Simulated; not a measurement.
CsI: convergence with smearing width

Input of the first run (smearing width 0.3 eV); the others differ in this setting and in those tied to it:

input.yaml

```yaml
crystal:
  lattice:
    - [4.5667, 0.0, 0.0]
    - [0.0, 4.5667, 0.0]
    - [0.0, 0.0, 4.5667]
  atoms:
    - { symbol: Cs, position: [0.00359, -0.000205, 0.008912] }
    - { symbol: I, position: [0.506222, 0.500686, 0.490323] }
hamiltonian:
  xc: pbe
  pseudopotentials: { kind: paw }
kpoints:
  mp_grid: { grid: [4, 4, 4] }
scf:
  occupations: { method: gaussian, width: 0.3 }
output:
  forces: true
  stress: true
  eigenvalues: true
```

Potentials or basis: built-in PAW.

Launch:

```bash
$ dft run input.yaml --threads 2 --pin off --max-ram 5632MiB --backend cpu --events-out ev --progress --plain --runs-dir out
```

The cell isn't the ideal one: atoms moved at random, drawn with an rms of 0.05 Å.

Hardware: 2 threads of Intel(R) Xeon(R) Processor @ 2.50GHz (Skylake/Cascade Lake) (shared host).

```tsv
smearing width	energy less the tightest run, at zero smearing (meV/atom)	SCF cycles	CPU time (s)	peak memory (GiB)
0.3 eV	0.00	6	8.8	0.42
0.2 eV	0.00	6	9.1	0.41
0.15 eV	0.00	6	9.1	0.42
0.1 eV	0.00	6	9	0.42
0.05 eV	0.00	6	8.9	0.42
0.025 eV	0.00	6	8.8	0.41
0.01 eV	0.00	6	8.4	0.42
0.005 eV	0.00	6	8.2	0.42
```

Against the tightest run, the energy stays within 1 meV/atom from 0.3 eV on. The tightest run that finished is the yardstick and may itself not be fully converged.

Caveat, for the tightest run too: spin-orbit coupling is left out, which moves the levels of the heavy elements.
